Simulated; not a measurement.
## TiPd (P4/mmm), a sublattice moved along a line

Theory: DFT PBEsol, scalar-relativistic, plane waves, PAW. Settings: plane waves to 420 eV, k-mesh 16×16×12 (Γ-centred), Gaussian smearing 0.15 eV. No spin polarisation. Energies are free energies at this smearing, counted from the undisturbed cell; pressure is positive in compression.

Reference structure (as given, not relaxed at this level; it stands at -4.0 GPa, and it needn't be the usual structure):

```
Ti Pd
1.0
     2.81471    0.00000    0.00000
     0.00000    2.81471    0.00000
     0.00000    0.00000    3.86576
Ti Pd
1 1
Cartesian
  0.0000 0.0000 0.0000
  1.4074 1.4074 1.9329
```

Every Pd atom is moved by x along the Cartesian unit vector (-0.507, -0.507, -0.697); the cell and all other atoms stay fixed. The cell is metallic on the mesh throughout.

| x (Å) | ΔE (meV/cell) | force along x on the moved atoms (eV/Å) | pressure (GPa) |
| --- | --- | --- | --- |
| -0.1000 | 21.9 | 0.44 | -3.4 |
| -0.0500 | ? | 0.22 | ? |
| 0.0000 | 0.0 | 0.00 | -4.0 |
| 0.0750 | 12.3 | -0.33 | -3.7 |

Task: Give the withheld values.

Result: ΔE (meV/cell) at x (Å) = -0.0500: 5.4; pressure (GPa) at x (Å) = -0.0500: -3.8.

Cost: 4 of the runs behind this (PBEsol single point; inputs of 2 atoms) needed 9.3 to 43 s of wall time each, on one thread (processor not recorded). Launch command: `dft run input.yaml --threads 1 --pin off --max-ram 1228MiB --backend cpu --events-out ev --progress --plain --runs-dir out`. The program was a development build.
